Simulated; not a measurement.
# Pressure coefficients of BeTe

```
Be Te
1.0
     0.00000    2.83146    2.83146
     2.83146    0.00000    2.83146
     2.83146    2.83146    0.00000
Be Te
1 1
Direct
  0.00000 0.00000 0.00000
  0.25000 0.25000 0.25000
```

The cell is the one relaxed in the Materials Project (mp-252), not relaxed further here; entries there can be hypothetical.

Spin–orbit coupling is left out, though it moves levels of the heavy atoms by tenths of an eV or more.

Theory: DFT, r2SCAN, all-electron LAPW, scalar-relativistic.

Sampling and basis: a Γ-centred 8×8×8 k mesh, Fermi–Dirac smearing of 0.02 eV, basis error target 1 meV/atom, no spin polarisation.

The cell is scaled evenly with fractional coordinates held. Semilocal gaps are too small, but their slopes carry over better.

| V/V(cell) | P (GPa) | gap on the k mesh (eV) |
| --- | --- | --- |
| 0.9800 | 1.08 | 2.332 |
| 1.0000 | -0.15 | 2.381 |
| 1.0200 | -1.27 | 2.427 |
| 1.0400 | -2.28 | 2.471 |

Question: From the rows at 0.9800 and 1.0200, what is the bulk modulus at the cell's volume?

Answer: B = −ΔP/Δln V = −[(-1.27) − (1.08)]/0.04001 = 58.7 GPa.

Question: What are the gap's volume deformation potential and pressure coefficient?

Answer: dEg/dln V = (2.427 − 2.332)/0.04001 = 2.37 eV, and dEg/dP = −(dEg/dln V)/B = -40 meV/GPa: pressure narrows the gap.

Question: Predict the row at V/V(cell) = 0.9600. How far is a linear estimate of P off?

Answer: P = 2.44 GPa, gap 2.281 eV. The linear estimate P(cell) − B ln(V/V(cell)) = 2.25 GPa misses by 0.19 GPa, since the modulus grows under compression.

Cost: 5 timed runs behind this (inputs of 2 atoms) took 8.9 to 12 s of wall time each (median 9.2 s), on one thread (processor not recorded). The program was a development build.
